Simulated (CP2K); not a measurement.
Crystal: SnS.

```
CELL_PARAMETERS angstrom
4.61761 0.00000 0.00000
2.30880 3.99897 0.00000
2.30880 1.33299 3.77026
ATOMIC_POSITIONS crystal
Sn 0.00000 0.00000 0.00000
S 0.25000 0.25000 0.25000
```

Measurements of this composition are mostly on another form, of space group No. 62.

Base run:

```yaml
Program: CP2K 2026.2
Functional: PBE
Potentials_or_basis: POTENTIAL_UZH Sn GTH-PBE-q4, S GTH-PBE-q6; TZVP-MOLOPT-PBE-GTH basis
Density_cutoff: 6123 eV
k_mesh: 7 × 7 × 7
Occupations: fermi-dirac, width 0.05 eV
Spin: no spin polarisation
```

Its results: band gap on the k mesh 0.38 eV, indirect (least direct gap 0.78 eV); pressure 0.6 GPa.

Question: The run is repeated on the same cell with these changes: functional from PBE to PBEsol; ngrids from 4 to 5. What comes out?

Answer: Band gap on the k mesh 0.27 eV, indirect (least direct gap 0.69 eV); pressure -0.3 GPa.

Caveats: spin-orbit coupling is left out, which moves the levels of the heavy elements; the basis of atomic orbitals isn't converged, which shifts pressures, moduli and gaps; an odd mesh through Γ misses points on the zone boundary, where band edges often lie (some runs); the potentials were made for another functional, which shifts forces and pressure (some runs); the mesh misses the band edges, which the band path finds closer together (some runs).

Wall time of the runs with 2 atoms in the input: PBEsol band structure, 9.3 s on one thread of AMD EPYC 9R45 (Zen 5); PBE single point, 16 s on one thread of AMD EPYC 7R13 (Zen 3). Launch command of the longer: `OMP_NUM_THREADS=1 cp2k.psmp -i sns_scf.inp -o sns_scf.out`. This isn't a like-for-like benchmark. The hosts were shared with other jobs, which can slow a run.
